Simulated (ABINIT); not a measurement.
## Pb in ABINIT: convergence with cutoff

Input of the first run (cutoff 9 Ha); the others differ in this setting and in those tied to it:

run.abi

```
pp_dirpath "./"
pseudos "Pb.GGA_PBE-JTH.xml"

acell 3*1.0
rprim
     5.7421346779    -3.3076253549     0.0000000000
     5.7421346779     3.3076253549     0.0000000000
    -3.9976450118     0.0000000000    11.5183056674
ntypat 1
znucl 82
natom 2
typat 1 1
xred
     0.8992000000     0.9126090000     0.7288880000
     0.0934150000     0.0824840000     0.2714710000
chkprim 0
chksymtnons 0
tolsym 1.0e-6

ecut 244.902476 eV
pawecutdg 57.2
pawxcdev 0

kptopt 1
ngkpt 8 8 4
nshiftk 1
shiftk 0.0 0.0 0.0

ixc -106131

nband 18
occopt 3
tsmear 0.1 eV

nstep 100
tolvrs 1.0e-9

iomode 3
prtwf 0
prtden 0
prteig 0
prtebands 0
enunit 1
```

Potentials or basis: JTH PAW PBE v2.0.

Command:

```console
$ abinit run.abi > log 2>&1
```

The cell isn't the ideal one: atoms moved at random, drawn with an rms of 0.05 Å.

This isn't the form of Pb at room conditions, which is fcc.

Hardware: 1 thread of Arm Neoverse V2, with other jobs on the host.

Problem. The values tried are 9 Ha, 11 Ha, 13 Ha, 15.5 Ha, 18.5 Ha, 22 Ha, 25.5 Ha, 29.5 Ha, 35 Ha, loosest first. From which on does the largest force stay within 0.005 eV/Å of the tightest run that finished?

Solution. From 11 Ha on.

```tsv
cutoff	energy less the tightest run, at zero smearing (meV/atom)	largest force (eV/Å)	SCF cycles	CPU time (s)	peak memory (GiB)
9 Ha	1090.68	0.041	12	38	0.17
11 Ha	304.78	0.055	12	48	0.19
13 Ha	161.87	0.056	12	66	0.2
15.5 Ha	139.79	0.056	12	80	0.23
18.5 Ha	50.03	0.056	12	110	0.26
22 Ha	21.64	0.056	12	160	0.29
25.5 Ha	15.36	0.056	13	210	0.33
29.5 Ha	2.05	0.056	14	290	0.39
35 Ha	0.00	0.056	15	400	0.46
```

Not settled before the last step: the energy (to 1 meV/atom). The tightest run that finished is the yardstick and may itself not be fully converged.

Caveat, for the tightest run too: the PAW data sets were made with another functional, which shifts forces and pressure a little. Spin-orbit coupling is left out, which matters for the levels of Pb.
